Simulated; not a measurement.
# P2W (C2/m): notebook

One crystal, P2W, is run at these levels: PBEsol; tasks: single point.

Program: an electronic-structure code. These are calculated values, not measurements. Logs are shortened: lines on timing, memory, paths and dates and some standing lists are left out, and cuts for length are marked.

## Step 1: The structure

The structure is monoclinic, space group C2/m (No. 12). Conventional cell: a = 8.500 Å, b = 3.168 Å, c = 7.466 Å, α = 90.00°, β = 119.37°, γ = 90.00°. W (site symmetry m) is surrounded by 8 P at 2.46 to 2.64 Å. P (site symmetry m) is surrounded by 5 W at 2.49 to 2.64 Å and 3 P at 2.76 to 2.78 Å. P (site symmetry m) is surrounded by 1 P at 2.19 Å and 3 W at 2.46 to 2.48 Å.

## Step 2: Single point, PBEsol, 13.72 Å³/atom (volume scaled by 0.94)

The input, input.yaml:

```yaml
crystal:
  lattice:
    - [4.163240962, -1.5516643962, 0.0]
    - [4.163240962, 1.5516643962, 0.0]
    - [-3.5865982969, 0.0, 6.3737673084]
  atoms:
    - { symbol: W, position: [0.1582, 0.1582, 0.7065] }
    - { symbol: W, position: [0.8418, 0.8418, 0.2935] }
    - { symbol: P, position: [0.4012, 0.4012, 0.6032] }
    - { symbol: P, position: [0.5988, 0.5988, 0.3968] }
    - { symbol: P, position: [0.862, 0.862, 0.9759] }
    - { symbol: P, position: [0.138, 0.138, 0.0241] }
kpoints:
  mp_grid: { grid: [9, 9, 4] }
scf:
  occupations: { method: fermi_dirac, width: 0.05 }
hamiltonian:
  xc: pbesol
  pseudopotentials: { kind: all_electron, lapw: { basis_error: 0.001 } }
output:
  forces: true
  stress: true
  eigenvalues: true
```

Potentials or basis: all-electron LAPW, scalar-relativistic.

Run with:

```bash
$ dft run input.yaml --threads 4 --pin off --max-ram 12288MiB --backend cpu --events-out ev --progress --plain --runs-dir out
```

Standard output:

```text
Warning: RAYON_NUM_THREADS=4 ignored (pool sized by the plan → 4); use --threads N
LAPW: plane waves up to 8.722 Å⁻¹, error target 1.0e-3 eV per atom; small_component_spin mean_spin; P in spheres of 1.046 Å, 13 of its electrons in bands, Dirac shells []; W in spheres of 1.364 Å, 44 of its electrons in bands, Dirac shells [] (how accurate: hamiltonian.pseudopotentials.lapw.basis_error, Limitations)
Engine: dft, x86_64-unknown-linux-gnu
Pseudopotentials: kind: all_electron
Pseudopotential: W, LAPW, valence charge 44, lapw/all_electron/scalar/gaussian/W, Koelling and Harmon's equation, gaussian nucleus
Pseudopotential: P, LAPW, valence charge 13, lapw/all_electron/scalar/gaussian/P, Koelling and Harmon's equation, gaussian nucleus
Functional definition: PBEsol
  exchange = pbesol_x
  correlation = pbesol_c
Crystal: 6 atoms, lattice volume = 82.348 Å³
Basis set: ecut = 289.8295351706102 eV, 925 PW (Γ), FFT grids on a1−a2, a2, a1+a3, exchange–correlation at level 2
Bands: 84, of which v1, the nominal top of the filled ones, is band 70 counted from 1 (69 counted from 0)
Symmetry: 4 space group operations
Space group: C2/m (ITA 12), of the structure as read, at distance tolerance 4.4e-5 Å
k-points: 95 of 324
Non-local potential: W, projectors of the file, none
Non-local potential: P, projectors of the file, none
Initial density: superposition of atomic densities (chi_scale 0.1, normalization cell, long waves kept (reshape's long-wave potential 0.03 eV rms))
Initial wavefunctions: plane waves of lowest kinetic energy (no species holds an atomic orbital)
Functional: x = pbesol(κ = 0.804, μ = 0.12345679012345678), c = pbesol(β = 0.046)
iter 1 solved again at ethr=1.11e-3 eV; its pass at ethr=1.00e-1 eV (dr2=1.55e0 eV) is discarded
SCF iter   1: F=—  HF=-915324.653312 eV  |F-HF|=—  |Δ(HF+E_count)|=         —  Δρ=4.17e-2  dr2=1.56e0  ethr=1.11e-3  ⟨swp⟩=2.0  Hψ=49735  notcnv=0
preconditioner: auto → Kerker (q_TF=auto, 2.981 Å⁻¹)  [metal: Δε(μ)=0.041 eV  Ē_g=20.720 eV  σ=0.050 eV  W_gap=0.19  n_scr=32 (ndim 8)  ℏωp=31.7 eV  f_vac=0.000  D(μ)=1.51/eV (n_scr^D=6)]
SCF iter   2: F=—  HF=-915324.384851 eV  |F-HF|=—  |Δ(HF+E_count)|=   2.68e-1  Δρ=2.87e-2  dr2=1.09e0  ethr=1.11e-3  ⟨swp⟩=2.0  Hψ=23952  notcnv=0
SCF iter   3: F=—  HF=-915324.262141 eV  |F-HF|=—  |Δ(HF+E_count)|=   1.23e-1  Δρ=1.29e-2  dr2=1.68e-1  ethr=7.75e-4  ⟨swp⟩=2.2  Hψ=22945  notcnv=0
SCF iter   4: F=—  HF=-915324.106609 eV  |F-HF|=—  |Δ(HF+E_count)|=   1.56e-1  Δρ=5.12e-3  dr2=5.33e-2  ethr=1.20e-4  ⟨swp⟩=2.0  Hψ=23969  notcnv=0
iter 5 solved again at ethr=3.18e-6 eV; its pass at ethr=3.81e-5 eV (dr2=4.46e-3 eV) is discarded
SCF iter   5: F=—  HF=-915324.094142 eV  |F-HF|=—  |Δ(HF+E_count)|=         —  Δρ=1.76e-3  dr2=4.45e-3  ethr=3.18e-6  ⟨swp⟩=2.0  Hψ=39478  notcnv=0
the basis was enlarged: its passes take 1.3 MiB over the memory plan, 4 of 4 planned eigensolver slots
SCF iter   6: F=—  HF=-915324.093094 eV  |F-HF|=—  |Δ(HF+E_count)|=   1.05e-3  Δρ=1.06e-3  dr2=1.33e-3  ethr=3.18e-6  ⟨swp⟩=2.0  Hψ=22654  notcnv=0
SCF iter   7: F=—  HF=-915324.092706 eV  |F-HF|=—  |Δ(HF+E_count)|=   3.88e-4  Δρ=4.23e-4  dr2=3.09e-4  ethr=9.49e-7  ⟨swp⟩=2.0  Hψ=22654  notcnv=0
SCF iter   8: F=—  HF=-915324.092663 eV  |F-HF|=—  |Δ(HF+E_count)|=   4.38e-5  Δρ=1.03e-4  dr2=1.69e-5  ethr=2.21e-7  ⟨swp⟩=2.0  Hψ=22655  notcnv=0
SCF iter   9: F=—  HF=-915324.092660 eV  |F-HF|=—  |Δ(HF+E_count)|=   2.62e-6  Δρ=3.68e-5  dr2=1.99e-6  ethr=1.21e-8  ⟨swp⟩=2.5  Hψ=22720  notcnv=0
SCF iter  10: F=—  HF=-915324.092660 eV  |F-HF|=—  |Δ(HF+E_count)|=   2.83e-7  Δρ=1.07e-5  dr2=1.40e-7  ethr=1.42e-9  ⟨swp⟩=2.0  Hψ=22657  notcnv=0
SCF iter  11: F=-915324.092659 eV  HF=-915324.092659 eV  |F-HF|=1.70e-8  |Δ(HF+E_count)|=   1.22e-7  Δρ=5.60e-6  dr2=3.42e-8  ethr=9.96e-11  ⟨swp⟩=2.0  Hψ=22654  notcnv=0
SCF 1 converged in 11 iterations: F = -915324.092659 eV  dr2 = 3.42e-8
SCF converged after 11 iterations
Free energy (F): -915324.092659 eV
Harris-Foulkes:  -915324.092659 eV  (|F-HF|=1.70e-8)
Internal energy: -915324.079043 eV  (E = F + TS)
E sigma→0 (E₀):  -915324.085851 eV
Entropy (-TS):   -0.013617 eV (-2.269 meV/atom)
Fermi energy:    20.321986 eV
--- Per-component energies (eV) ---
  E_band       = -12785.164243
  E_kinetic    = 1020709.977682
  E_xc         = -19881.656500
  E_electrostatic = -1916152.400224  (all electrons and nuclei)
  E_smearing   = -0.013617  (= −TS)
  E_closure    = 0.000000  (closes the sum)
  E_atoms      = -915273.840109  (free atoms, spherical and without spin; not in F)
  Σ components = -915324.092659   (vs F -915324.092659, Δ=0.00e0)
  Basis errors (estimates in eV, not in F): energy 4.1e-4 per atom: plane waves 3.7e-4 (2.0e-4 summed), levels above the bands 9.6e-73, relativity 2.7e-8, radial functions 4.2e-5, core shells 3.0e-8; eigenvalues (radial functions only) 7.8e-7; not estimated: angular momenta, meshes, grids; target (lapw.basis_error) 1.0e-3; muffin-tin radii P 1.046 Å, W 1.364 Å
--- Forces (eV/Å), atoms counted from 1 ---
  atom   1  W      0.23406639     0.00000000    -0.17599214
  atom   2  W     -0.23406639     0.00000000     0.17599214
  atom   3  P     -0.43859342     0.00000000    -0.08173809
  atom   4  P      0.43859342     0.00000000     0.08173809
  atom   5  P      0.06458621     0.00000000     0.08818649
  atom   6  P     -0.06458621     0.00000000    -0.08818649
  max |Σ_I F_I| component: 0.00e0 eV/Å
--- Stress (GPa, compression-positive) ---
       12.712356       0.000000       0.412095
        0.000000      10.122133       0.000000
        0.412095       0.000000      13.671983
  P = ⅓ Tr σ = 12.1688 GPa (121.688 kbar)
--- Band table (eV; the first three rows and the last of 95) ---
  k-point 0: bands = ["-397.2490", "-397.2490", "-397.2378", "-397.2378", "-397.2089", "-397.2089", "-212.5450", "-212.5450", "-212.5320", "-212.5320", "-212.5095", "-212.5095", "-212.5000", "-212.5000", "-212.4980", "-212.4980", "-148.4921", "-148.4898", "-148.4485", "-148.4483", "-99.2760", "-99.2614", "-99.2513", "-99.2509", "-99.2115", "-99.2111", "-99.1998", "-99.1995", "-99.1854", "-99.1844", "-99.1779", "-99.1771", "-53.6859", "-53.6681", "-18.3013", "-18.0237", "-17.9916", "-17.9836", "-17.9576", "-17.9514", "-7.9309", "-7.9232", "-7.9230", "-7.9162", "-7.8910", "-7.8903", "-7.8793", "-7.8770", "-7.8756", "-7.8751", "-7.8707", "-7.8701", "-7.8684", "-7.8681", "4.3214", "6.8960", "9.0733", "11.6913", "12.0961", "13.4058", "13.5042", "16.3191", "16.5191", "16.5565", "16.8193", "17.1378", "17.8826", "18.0577", "18.5687", "19.9404", "20.8462", "21.4871", "22.1767", "23.4388", "24.3677", "24.5810", "25.0006", "25.0847", "25.3604", "25.7586", "26.3773", "26.7329", "26.8231", "28.0038"]
  k-point 1: bands = ["-397.2490", "-397.2490", "-397.2378", "-397.2378", "-397.2089", "-397.2089", "-212.5450", "-212.5450", "-212.5320", "-212.5320", "-212.5095", "-212.5095", "-212.5000", "-212.5000", "-212.4980", "-212.4980", "-148.4921", "-148.4898", "-148.4485", "-148.4483", "-99.2760", "-99.2614", "-99.2513", "-99.2509", "-99.2115", "-99.2111", "-99.1998", "-99.1995", "-99.1854", "-99.1844", "-99.1779", "-99.1771", "-53.6858", "-53.6682", "-18.2931", "-18.0292", "-17.9905", "-17.9846", "-17.9621", "-17.9505", "-7.9310", "-7.9231", "-7.9231", "-7.9161", "-7.8909", "-7.8903", "-7.8792", "-7.8771", "-7.8758", "-7.8753", "-7.8707", "-7.8700", "-7.8681", "-7.8679", "4.5550", "6.2802", "9.5058", "11.6144", "12.2925", "13.5342", "13.8557", "15.4885", "16.2720", "16.6152", "16.6699", "17.2896", "17.9824", "18.0065", "18.4513", "20.0848", "21.1250", "21.3929", "22.4502", "23.6323", "23.8973", "24.5126", "24.6826", "24.8773", "25.5928", "26.1942", "26.3856", "26.4001", "27.5824", "28.4599"]
  k-point 2: bands = ["-397.2490", "-397.2490", "-397.2378", "-397.2378", "-397.2089", "-397.2089", "-212.5450", "-212.5450", "-212.5320", "-212.5320", "-212.5095", "-212.5095", "-212.5000", "-212.5000", "-212.4980", "-212.4980", "-148.4921", "-148.4898", "-148.4485", "-148.4483", "-99.2760", "-99.2614", "-99.2513", "-99.2509", "-99.2115", "-99.2111", "-99.1998", "-99.1995", "-99.1854", "-99.1844", "-99.1779", "-99.1771", "-53.6857", "-53.6684", "-18.2843", "-18.0357", "-17.9884", "-17.9854", "-17.9668", "-17.9496", "-7.9311", "-7.9232", "-7.9230", "-7.9160", "-7.8909", "-7.8904", "-7.8791", "-7.8772", "-7.8761", "-7.8755", "-7.8707", "-7.8700", "-7.8679", "-7.8677", "5.0333", "5.5291", "9.7862", "11.5464", "12.8212", "13.5985", "14.0012", "14.8473", "16.2603", "16.5425", "16.6429", "17.1348", "17.2577", "18.7546", "18.7739", "19.2358", "21.9363", "22.2680", "22.5221", "22.7464", "23.0852", "24.0468", "25.1264", "25.1977", "25.8185", "26.4663", "26.6169", "26.8119", "27.5902", "27.9672"]
  k-point 94: bands = ["-397.2490", "-397.2490", "-397.2378", "-397.2378", "-397.2089", "-397.2089", "-212.5450", "-212.5450", "-212.5320", "-212.5320", "-212.5095", "-212.5095", "-212.5000", "-212.5000", "-212.4980", "-212.4980", "-148.4919", "-148.4900", "-148.4484", "-148.4484", "-99.2748", "-99.2626", "-99.2519", "-99.2502", "-99.2114", "-99.2112", "-99.1998", "-99.1995", "-99.1853", "-99.1845", "-99.1776", "-99.1774", "-53.6842", "-53.6666", "-18.2944", "-18.0391", "-18.0239", "-17.9893", "-17.9879", "-17.9565", "-7.9299", "-7.9242", "-7.9223", "-7.9174", "-7.8899", "-7.8894", "-7.8795", "-7.8776", "-7.8753", "-7.8753", "-7.8714", "-7.8706", "-7.8683", "-7.8682", "6.5266", "6.8036", "8.0132", "8.7659", "12.4799", "12.9220", "15.8839", "16.0329", "16.5895", "16.8212", "16.8571", "17.8261", "17.8907", "18.4743", "19.1173", "19.2517", "21.1203", "21.3541", "22.4414", "22.6981", "23.2018", "23.6380", "23.7966", "24.2716", "25.1905", "25.2907", "26.2067", "26.7550", "28.4329", "28.6892"]
```

Wall time 2.3 min (4 threads of Intel Xeon at 2.50GHz (Skylake/Cascade Lake), shared host); peak memory 1.5 GiB.

What came out:

```yaml
Free_energy: -915324.0927 eV
Pressure: 12.2 GPa
Largest_force: 0.446 eV/Å
Band_gap_on_the_k_mesh: none (metal or under the smearing width)
```

## Step 3: Single point, PBEsol, 14.02 Å³/atom (volume scaled by 0.96)

input.yaml, as its differences from that of step 2:

```diff
@@ -2,5 +2,5 @@
   lattice:
-    - [4.163240962, -1.5516643962, 0.0]
-    - [4.163240962, 1.5516643962, 0.0]
-    - [-3.5865982969, 0.0, 6.3737673084]
+    - [4.1925605264, -1.5625919703, 0.0]
+    - [4.1925605264, 1.5625919703, 0.0]
+    - [-3.6118568636, 0.0, 6.4186544726]
   atoms:
```

Potentials or basis: all-electron LAPW, scalar-relativistic.

Run with:

```bash
$ dft run input.yaml --threads 4 --pin off --max-ram 12288MiB --backend cpu --events-out ev --progress --plain --runs-dir out
```

Run time: 2.1 min. Hardware: 4 threads of Intel Xeon at 2.50GHz (Skylake/Cascade Lake), shared host; peak memory 1.5 GiB.

The run converged. Its results:

- Free energy: -915324.1955 eV
- Pressure: 6.8 GPa
- Largest force: 0.319 eV/Å
- Band gap on the k mesh: none (metal or under the smearing width)

## Step 4: Single point, PBEsol, 14.31 Å³/atom (volume scaled by 0.98)

input.yaml, as its differences from that of step 3:

```diff
@@ -2,5 +2,5 @@
   lattice:
-    - [4.1925605264, -1.5625919703, 0.0]
-    - [4.1925605264, 1.5625919703, 0.0]
-    - [-3.6118568636, 0.0, 6.4186544726]
+    - [4.2214756506, -1.5733688072, 0.0]
+    - [4.2214756506, 1.5733688072, 0.0]
+    - [-3.6367670084, 0.0, 6.4629224541]
   atoms:
```

Run with:

```bash
$ dft run input.yaml --threads 4 --pin off --max-ram 12288MiB --backend cpu --events-out ev --progress --plain --runs-dir out
```

Wall time 1.9 min (4 threads of Intel Xeon at 2.50GHz (Skylake/Cascade Lake), shared host); peak memory 1.5 GiB.

The run converged. Its results:

```yaml
Free_energy: -915324.2423 eV
Pressure: 1.9 GPa
Largest_force: 0.217 eV/Å
Band_gap_on_the_k_mesh: none (metal or under the smearing width)
```

## Step 5: Single point, PBEsol, 14.60 Å³/atom

input.yaml, as its differences from that of step 4:

```diff
@@ -2,5 +2,5 @@
   lattice:
-    - [4.2214756506, -1.5733688072, 0.0]
-    - [4.2214756506, 1.5733688072, 0.0]
-    - [-3.6367670084, 0.0, 6.4629224541]
+    - [4.25, -1.584, 0.0]
+    - [4.25, 1.584, 0.0]
+    - [-3.6613405039, 0.0, 6.5065921737]
   atoms:
```

Run with:

```bash
$ dft run input.yaml --threads 4 --pin off --max-ram 12288MiB --backend cpu --events-out ev --progress --plain --runs-dir out
```

It took 1.8 min on 4 threads of Intel Xeon at 2.50GHz (Skylake/Cascade Lake), shared host; peak memory 1.4 GiB.

The run converged. Its results:

| Quantity | Value |
| --- | --- |
| Free energy | -915324.2387 eV |
| Pressure | -2.5 GPa |
| Largest force | 0.162 eV/Å |
| Band gap on the k mesh | none (metal or under the smearing width) |

## Step 6: Single point, PBEsol, 14.89 Å³/atom (volume scaled by 1.02)

input.yaml, as its differences from that of step 5:

```diff
@@ -2,5 +2,5 @@
   lattice:
-    - [4.25, -1.584, 0.0]
-    - [4.25, 1.584, 0.0]
-    - [-3.6613405039, 0.0, 6.5065921737]
+    - [4.2781465156, -1.5944903719, 0.0]
+    - [4.2781465156, 1.5944903719, 0.0]
+    - [-3.6855884987, 0.0, 6.5496834439]
   atoms:
```

Potentials or basis: all-electron LAPW, scalar-relativistic.

Run with:

```bash
$ dft run input.yaml --threads 4 --pin off --max-ram 12288MiB --backend cpu --events-out ev --progress --plain --runs-dir out
```

It took 95 s on 4 threads of Intel Xeon at 2.50GHz (Skylake/Cascade Lake), shared host; peak memory 1.4 GiB.

The run converged. Its results:

| Item | Value |
| --- | --- |
| Free energy | -915324.1901 eV |
| Pressure | -6.4 GPa |
| Largest force | 0.183 eV/Å |
| Band gap on the k mesh | none (metal or under the smearing width) |

## Step 7: Single point, PBEsol, 15.18 Å³/atom (volume scaled by 1.04)

input.yaml, as its differences from that of step 6:

```diff
@@ -2,5 +2,5 @@
   lattice:
-    - [4.2781465156, -1.5944903719, 0.0]
-    - [4.2781465156, 1.5944903719, 0.0]
-    - [-3.6855884987, 0.0, 6.5496834439]
+    - [4.3059274662, -1.6048444957, 0.0]
+    - [4.3059274662, 1.6048444957, 0.0]
+    - [-3.7095215621, 0.0, 6.5922150476]
   atoms:
```

Run with:

```bash
$ dft run input.yaml --threads 4 --pin off --max-ram 12288MiB --backend cpu --events-out ev --progress --plain --runs-dir out
```

It took 100 s on 4 threads of Intel Xeon at 2.50GHz (Skylake/Cascade Lake), shared host; peak memory 1.4 GiB.

Results (log left out):

| Quantity | Value |
| --- | --- |
| Free energy | -915324.1011 eV |
| Pressure | -9.9 GPa |
| Largest force | 0.251 eV/Å |
| Band gap on the k mesh | none (metal or under the smearing width) |

## Step 8: Single point, PBEsol, 15.48 Å³/atom (volume scaled by 1.06)

input.yaml, as its differences from that of step 7:

```diff
@@ -2,5 +2,5 @@
   lattice:
-    - [4.3059274662, -1.6048444957, 0.0]
-    - [4.3059274662, 1.6048444957, 0.0]
-    - [-3.7095215621, 0.0, 6.5922150476]
+    - [4.3333544953, -1.6150667107, 0.0]
+    - [4.3333544953, 1.6150667107, 0.0]
+    - [-3.733149725, 0.0, 6.6342048106]
   atoms:
```

Run with:

```bash
$ dft run input.yaml --threads 4 --pin off --max-ram 12288MiB --backend cpu --events-out ev --progress --plain --runs-dir out
```

It took 97 s on 4 threads of Intel Xeon at 2.50GHz (Skylake/Cascade Lake), shared host; peak memory 1.4 GiB.

Results (log left out):

| Property | Result |
| --- | --- |
| Free energy | -915323.9758 eV |
| Pressure | -13.0 GPa |
| Largest force | 0.333 eV/Å |
| Band gap on the k mesh | none (metal or under the smearing width) |

## Step 9: The reference run

An earlier run on the cell as given: functional PBEsol; potentials or basis all-electron LAPW, scalar-relativistic; cutoff 273 eV (chosen from the basis error); basis error allowed 0.001 eV/atom; k mesh 9 × 9 × 4; occupations fermi-dirac, width 0.05 eV; no spin polarisation.

- Pressure: -2.5 GPa
- Largest force: 0.162 eV/Å
- Band gap on the k mesh: none (metal or under the smearing width)
